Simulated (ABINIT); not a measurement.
# LaP (Fm-3m) in ABINIT: notebook

One crystal, LaP, is run at these levels: PBEsol, r2SCAN; tasks: single point.

Everything below comes from runs of ABINIT 10.8.3 (patched build). Logs are shortened: lines on timing, memory, paths and dates and some standing lists are left out, and cuts for length are marked. The log counts tension as positive stress, the text compression.

## 1. Starting point

Symmetry: Fm-3m, No. 225, cubic system. The conventional cell has a = 6.025 Å, b = 6.025 Å, c = 6.025 Å, α = 90.00°, β = 90.00°, γ = 90.00°. La (site symmetry m-3m) has 6 P at 3.01 Å as nearest neighbours. P (site symmetry m-3m) is surrounded by 6 La at 3.01 Å.

## 2. Single point, PBEsol

run.abi

```
pp_dirpath "./"
pseudos "La.GGA_PBE-JTH.xml, P.GGA_PBE-JTH.xml"

acell 3*1.0
rprim
     0.0000000000     5.6927999504     5.6927999504
     5.6927999504     0.0000000000     5.6927999504
     5.6927999504     5.6927999504     0.0000000000
ntypat 2
znucl 57 15
natom 2
typat 1 2
xred
     0.0000000000     0.0000000000     0.0000000000
     0.5000000000     0.5000000000     0.5000000000

ecut 680.284656 eV
pawecutdg 47.0

kptopt 1
ngkpt 10 10 10
nshiftk 1
shiftk 0.0 0.0 0.0

ixc -116133

nband 15
occopt 3
tsmear 0.05 eV

nstep 100
tolvrs 1.0e-9

iomode 3
prtwf 0
prtden 0
prteig 0
prtebands 0
enunit 2
```

Potentials or basis: JTH PAW PBE v2.0.

Started as:

```console
abinit run.abi > log 2>&1
```

run.abo:

```text
.Version 10.8.3 of ABINIT
 Symmetries : space group Fm -3 m (#225); Bravais cF (face-center cubic)
================================================================================
 Values of the parameters that define the memory need of the present run
     intxc =       0    ionmov =       0      iscf =      17    lmnmax =      32
     lnmax =       8     mgfft =      40  mpssoang =       4    mqgrid =    3001
     natom =       2  nloc_mem =       2    nspden =       1   nspinor =       1
    nsppol =       1      nsym =      48    n1xccc =       1    ntypat =       2
    occopt =       3   xclevel =       2
       mpw =        2223          nfft =       64000          nkpt =          47
 PAW method is used; the additional fine FFT grid is defined by:
   mgfftf=        50    nfftf =    125000
================================================================================
================================================================================

--------------------------------------------------------------------------------
------------- Echo of variables that govern the present computation ------------
--------------------------------------------------------------------------------
 -outvars: echo values of preprocessed input variables --------
            acell      1.0000000000E+00  1.0000000000E+00  1.0000000000E+00 Bohr
              amu      1.38905500E+02  3.09737620E+01
             ecut      2.50000000E+01 Hartree
           enunit           2
              ixc     -116133
         kptrlatt       10    0    0      0   10    0      0    0   10
          kptrlen      8.05083490E+01
            natom           2
            nband          15
            ngfft          40      40      40
          ngfftdg          50      50      50
             nkpt          47
            nstep         100
             nsym          48
           ntypat           2
           occopt           3
        pawecutdg      4.70000000E+01 Hartree
         pawxcdev           0
           prtden           0
        prtebands           0
           prteig           0
            prtwf           0
            rprim      0.0000000000E+00  5.6927999504E+00  5.6927999504E+00
                       5.6927999504E+00  0.0000000000E+00  5.6927999504E+00
                       5.6927999504E+00  5.6927999504E+00  0.0000000000E+00
          spgroup         225
           tolvrs      1.00000000E-09
           tsmear      1.83746611E-03 Hartree
            typat      1  2
           useylm           1
           xangst      0.0000000000E+00  0.0000000000E+00  0.0000000000E+00
                       3.0124999979E+00  3.0124999979E+00  3.0124999979E+00
            xcart      0.0000000000E+00  0.0000000000E+00  0.0000000000E+00
                       5.6927999504E+00  5.6927999504E+00  5.6927999504E+00
             xred      0.0000000000E+00  0.0000000000E+00  0.0000000000E+00
                       5.0000000000E-01  5.0000000000E-01  5.0000000000E-01
            znucl       57.00000   15.00000

================================================================================

 chkinp: Checking input parameters for consistency.

================================================================================
== DATASET  1 ==================================================================

--- !DatasetInfo
iteration_state: {dtset: 1, }
dimensions: {natom: 2, nkpt: 47, mband: 15, nsppol: 1, nspinor: 1, nspden: 1, mpw: 2223, }
cutoff_energies: {ecut:  25.0, pawecutdg:  47.0, }
electrons: {nelect:   1.60000000E+01, charge:   0.00000000E+00, occopt:   3.00000000E+00, tsmear:   1.83746611E-03, }
meta: {optdriver: 0, ionmov: 0, optcell: 0, iscf: 17, paral_kgb: 0, }
...

 Real(R)+Recip(G) space primitive vectors, cartesian coordinates (Bohr,Bohr^-1):
 R(1)=  0.0000000  5.6928000  5.6928000  G(1)= -0.0878302  0.0878302  0.0878302
 R(2)=  5.6928000  0.0000000  5.6928000  G(2)=  0.0878302 -0.0878302  0.0878302
 R(3)=  5.6928000  5.6928000  0.0000000  G(3)=  0.0878302  0.0878302 -0.0878302
 Unit cell volume ucvol=  3.6898419E+02 bohr^3
 Angles (23,13,12)=  6.00000000E+01  6.00000000E+01  6.00000000E+01 degrees

 Coarse grid specifications (used for wave-functions):

 getcut: wavevector=  0.0000  0.0000  0.0000  ngfft=  40  40  40
         ecut(hartree)=     25.000   => boxcut(ratio)=   2.20741

 getcut : COMMENT -
  Note that boxcut > 2.2 ; recall that boxcut=Gcut(box)/Gcut(sphere) = 2
  is sufficient for exact treatment of convolution.
  Such a large boxcut is a waste : you could raise ecut
[... 47 lines left out ...]

 At SCF step   11       nres2   =  5.33E-11 < tolvrs=  1.00E-09 =>converged.

 Cartesian components of stress tensor (hartree/bohr^3)
  sigma(1 1)=  5.27504781E-05  sigma(3 2)=  0.00000000E+00
  sigma(2 2)=  5.27504781E-05  sigma(3 1)=  0.00000000E+00
  sigma(3 3)=  5.27504781E-05  sigma(2 1)=  0.00000000E+00

--- !ResultsGS
iteration_state: {dtset: 1, }
comment   : Summary of ground state results
lattice_vectors:
- [  0.0000000,   5.6928000,   5.6928000, ]
- [  5.6928000,   0.0000000,   5.6928000, ]
- [  5.6928000,   5.6928000,   0.0000000, ]
lattice_lengths: [   8.05083,    8.05083,    8.05083, ]
lattice_angles: [ 60.000,  60.000,  60.000, ] # degrees, (23, 13, 12)
lattice_volume:   3.6898419E+02
convergence: {deltae:  2.059E-11, res2:  5.335E-11, residm:  2.085E-04, diffor: null, }
etotal    :  -3.87964793E+01
entropy   :   0.00000000E+00
fermie    :   1.56283478E-01
cartesian_stress_tensor: # hartree/bohr^3
- [  5.27504781E-05,   0.00000000E+00,   0.00000000E+00, ]
- [  0.00000000E+00,   5.27504781E-05,   0.00000000E+00, ]
- [  0.00000000E+00,   0.00000000E+00,   5.27504781E-05, ]
pressure_GPa:  -1.5520E+00
xred      :
- [  0.0000E+00,   0.0000E+00,   0.0000E+00, La]
- [  5.0000E-01,   5.0000E-01,   5.0000E-01,  P]
cartesian_forces: # hartree/bohr
- [ -0.00000000E+00,  -0.00000000E+00,  -0.00000000E+00, ]
- [ -0.00000000E+00,  -0.00000000E+00,  -0.00000000E+00, ]
force_length_stats: {min:   0.00000000E+00, max:   0.00000000E+00, mean:   0.00000000E+00, }
...

 Integrated electronic density in atomic spheres:
 ------------------------------------------------
 Atom  Sphere_radius  Integrated_density
    1        2.51647          7.88993276
    2        1.60765          1.56704003

================================================================================

 ----iterations are completed or convergence reached----

 Mean square residual over all n,k,spin=   49.697E-08; max=  20.848E-05
 reduced coordinates (array xred) for    2 atoms
       0.000000000000      0.000000000000      0.000000000000
       0.500000000000      0.500000000000      0.500000000000
 rms dE/dt=  0.0000E+00; max dE/dt=  0.0000E+00; dE/dt below (all hartree)
    1       0.000000000000      0.000000000000      0.000000000000
    2       0.000000000000      0.000000000000      0.000000000000

 cartesian coordinates (angstrom) at end:
    1      0.00000000000000     0.00000000000000     0.00000000000000
    2      3.01249999793769     3.01249999793769     3.01249999793769

 cartesian forces (hartree/bohr) at end:
    1     -0.00000000000000    -0.00000000000000    -0.00000000000000
    2     -0.00000000000000    -0.00000000000000    -0.00000000000000
 frms,max,avg= 0.0000000E+00 0.0000000E+00   0.000E+00  0.000E+00  0.000E+00 h/b

 cartesian forces (eV/Angstrom) at end:
    1     -0.00000000000000    -0.00000000000000    -0.00000000000000
    2     -0.00000000000000    -0.00000000000000    -0.00000000000000
 frms,max,avg= 0.0000000E+00 0.0000000E+00   0.000E+00  0.000E+00  0.000E+00 e/A
 length scales=  1.000000000000  1.000000000000  1.000000000000 bohr
              =  0.529177210544  0.529177210544  0.529177210544 angstroms
 Fermi (or HOMO) energy (hartree) =   0.15628   Average Vxc (hartree)=  -0.37228
 Eigenvalues (hartree) for nkpt=  47  k points:
 kpt#   1, nband= 15, wtk=  0.00100, kpt=  0.0000  0.0000  0.0000 (reduced coord)
  -1.01031   -0.40407   -0.40407   -0.40407   -0.18115    0.16001    0.16001    0.16001
   0.21975    0.21975    0.21975    0.25193    0.25193    0.25518    0.27683
      occupation numbers for kpt#   1
   2.00000    2.00000    2.00000    2.00000    2.00000    0.23280    0.23280    0.23280
   0.00000    0.00000    0.00000    0.00000    0.00000    0.00000    0.00000
 prteigrs : prtvol=0 or 1, do not print more k-points.

 Fermi (or HOMO) energy (eV) =   4.25269   Average Vxc (eV)= -10.13032
 Eigenvalues (   eV  ) for nkpt=  47  k points:
 kpt#   1, nband= 15, wtk=  0.00100, kpt=  0.0000  0.0000  0.0000 (reduced coord)
 -27.49196  -10.99531  -10.99531  -10.99531   -4.92945    4.35404    4.35404    4.35404
   5.97961    5.97961    5.97961    6.85527    6.85527    6.94389    7.53290
 prteigrs : prtvol=0 or 1, do not print more k-points.

--- !EnergyTerms
iteration_state     : {dtset: 1, }
comment             : Components of total free energy in Hartree
kinetic             :  1.22808100248309E+01
hartree             :  4.23316678701133E+00
xc                  : -1.26601032178464E+01
Ewald energy        : -3.46604696735556E+01
psp_core            :  2.77492968273687E+00
local_psp           : -1.38760182928341E+01
PAW spherical_terms :  3.11127832458340E+00
internal            : -3.87964063650736E+01
'-kT*entropy'       : -7.09164574938031E-05
total_energy        : -3.87964772815311E+01
total_energy_eV     : -1.05570592829117E+03
...

--- !EnergyTermsDC
iteration_state     : {dtset: 1, }
comment             : '"Double-counting" decomposition of free energy'
band_energy         : -4.15834675223780E+00
Ewald energy        : -3.46604696735556E+01
psp_core            :  2.77492968273687E+00
xc_dc               : -6.02102934395675E+00
PAW spherical_terms :  3.26850773128034E+00
internal            : -3.87964083557329E+01
'-kT*entropy'       : -7.09164574938031E-05
total_energy_dc     : -3.87964792721904E+01
total_energy_dc_eV  : -1.05570598245977E+03
...

--- !EnergyTermsWithPAWCore
iteration_state     : {dtset: 1, }
comment             : 'Components of total free energy, including PAW core contributions'
Total energy        : -8.83185365571291E+03
Total energy DC     : -8.83185365770357E+03
Total energy (eV)   : -2.40326981093583E+05
Total energy DC (eV): -2.40326981147752E+05
...

 Cartesian components of stress tensor (hartree/bohr^3)
  sigma(1 1)=  5.27504781E-05  sigma(3 2)=  0.00000000E+00
  sigma(2 2)=  5.27504781E-05  sigma(3 1)=  0.00000000E+00
  sigma(3 3)=  5.27504781E-05  sigma(2 1)=  0.00000000E+00

-Cartesian components of stress tensor (GPa)         [Pressure= -1.5520E+00 GPa]
- sigma(1 1)=  1.55197265E+00  sigma(3 2)=  0.00000000E+00
- sigma(2 2)=  1.55197265E+00  sigma(3 1)=  0.00000000E+00
- sigma(3 3)=  1.55197265E+00  sigma(2 1)=  0.00000000E+00

== END DATASET(S) ==============================================================
================================================================================

 -outvars: echo values of variables after computation  --------
            acell      1.0000000000E+00  1.0000000000E+00  1.0000000000E+00 Bohr
           etotal     -3.8796479272E+01
            fcart     -0.0000000000E+00 -0.0000000000E+00 -0.0000000000E+00
                      -0.0000000000E+00 -0.0000000000E+00 -0.0000000000E+00
            rprim      0.0000000000E+00  5.6927999504E+00  5.6927999504E+00
                       5.6927999504E+00  0.0000000000E+00  5.6927999504E+00
                       5.6927999504E+00  5.6927999504E+00  0.0000000000E+00
           strten      5.2750478127E-05  5.2750478127E-05  5.2750478127E-05
                       0.0000000000E+00  0.0000000000E+00  0.0000000000E+00
           xangst      0.0000000000E+00  0.0000000000E+00  0.0000000000E+00
                       3.0124999979E+00  3.0124999979E+00  3.0124999979E+00
             xred      0.0000000000E+00  0.0000000000E+00  0.0000000000E+00
                       5.0000000000E-01  5.0000000000E-01  5.0000000000E-01
 Calculation completed.
```

Run time: 69 s. Hardware: 1 thread of Arm Neoverse V1, shared host; peak memory 0.19 GiB.

What came out:

- Free energy: -1055.7060 eV
- Pressure: -1.6 GPa
- Band gap on the k mesh: none (metal or under the smearing width)
- Valence electrons inside the program's atomic spheres: La 7.89; P 1.57

Caveat: the PAW data sets were made with another functional, which shifts forces and pressure a little. Spin-orbit coupling is left out, which matters for the levels of La.

[end of part 1 of 2]
